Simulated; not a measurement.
**Ta2MnO6 (P4_2/mnm)**

Theory: DFT PBE, scalar-relativistic, plane waves, PAW.

Settings: cutoff 420 eV, Γ-centred mesh 6×6×4 on the computed 18-atom cell, Gaussian smearing of 0.02 eV; collinear spin from starting moments 0 0 0 0 4.45 4.45 0 0 0 0 0 0 0 0 0 0 0 0 μB.

The structure is relaxed at this level of theory with its symmetry kept. Whether it is the stable form of this composition wasn't checked.

```
CELL_PARAMETERS angstrom
4.81414 0.00000 0.00000
0.00000 4.81414 0.00000
0.00000 0.00000 9.32867
ATOMIC_POSITIONS crystal
Ta 0.00000 0.00000 0.16773
Ta 0.00000 0.00000 0.83227
Ta 0.50000 0.50000 0.33227
Ta 0.50000 0.50000 0.66773
Mn 0.00000 0.00000 0.50000
Mn 0.50000 0.50000 0.00000
O 0.18644 0.81356 0.00000
O 0.31356 0.31356 0.50000
O 0.68644 0.68644 0.50000
O 0.81356 0.18644 0.00000
O 0.20636 0.79364 0.31966
O 0.20636 0.79364 0.68034
O 0.29364 0.29364 0.18034
O 0.29364 0.29364 0.81966
O 0.70636 0.70636 0.81966
O 0.70636 0.70636 0.18034
O 0.79364 0.20636 0.68034
O 0.79364 0.20636 0.31966
```

Task: Formation energy from the elements' standard states (uncorrected)?

Result: -2.535 eV/atom.

Task: Kohn–Sham band gap?

Result: 1.04 eV, indirect from (0.000, 0.385, 0.000) to (0.000, 0.240, 0.000).

Task: Löwdin character of the top 1 eV of the valence band?

Result: Mn 3d 62 %, O 2p 25 %, Ta 5d 8 %.

Task: Löwdin character of the lowest 1 eV of the conduction band?

Result: Ta 5d 67 %, Mn 3d 17 %, O 2p 13 %.

Task: Electron masses at the edge by Cartesian direction of the standard setting (m_e; degenerate bands sorted by energy; no spin-orbit coupling)?

Result: x: 8.4; y: 1.1; z: 0.94.

Task: Hole masses at the edge by Cartesian direction of the standard setting (m_e; degenerate bands sorted by energy; no spin-orbit coupling)?

Result: x: 3.1; y: 1.0; z: 2.7.

Task: Total moment?

Result: 10.00 μB per cell.

Task: Site moments (μB; atoms counted from 1 over the whole cell)?

Result: Ta (atom 1) 0.04, Ta (atom 2) 0.04, Ta (atom 3) 0.04, Ta (atom 4) 0.04, Mn (atom 5) 4.05, Mn (atom 6) 4.05.

Spin-orbit coupling is left out, which matters for the bands of heavy elements. The run saw a state lower than the one given here.

Only this magnetic start was tried.

Cost: 3 runs of about 15 core-minutes in all, on Intel Xeon Platinum 8488C (Sapphire Rapids) (shared hosts).